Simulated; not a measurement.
SnSe:

```
Sn Se
1.0
     0.00000    3.01000    3.01000
     3.01000    0.00000    3.01000
     3.01000    3.01000    0.00000
Sn Se
1 1
Direct
  0.00000 0.00000 0.00000
  0.50000 0.50000 0.50000
```

Measurements of this composition are mostly on another form, of space group No. 62.

Base run:

* Program: an electronic-structure code
* Functional: LDA
* Potentials or basis: all-electron LAPW, scalar-relativistic
* Cutoff: 190 eV
* Density cutoff: 761 eV
* Basis error allowed: 0.001 eV/atom
* k mesh: 8 × 8 × 8
* Occupations: fermi-dirac, width 0.05 eV
* Spin: no spin polarisation

Its results: pressure -3.4 GPa.

Problem. The run is repeated on the same cell with these changes: functional from LDA to r2SCAN. What comes out?

Solution. Pressure -0.1 GPa.

Not every run made on this cell is shown here.

Timing: of two timed runs behind this (inputs of 2 atoms), the shorter took 11 s of wall time and the longer 13 s, on one thread of Arm Neoverse V1 or Arm Neoverse V2. The hosts were shared with other jobs. The program was a development build.
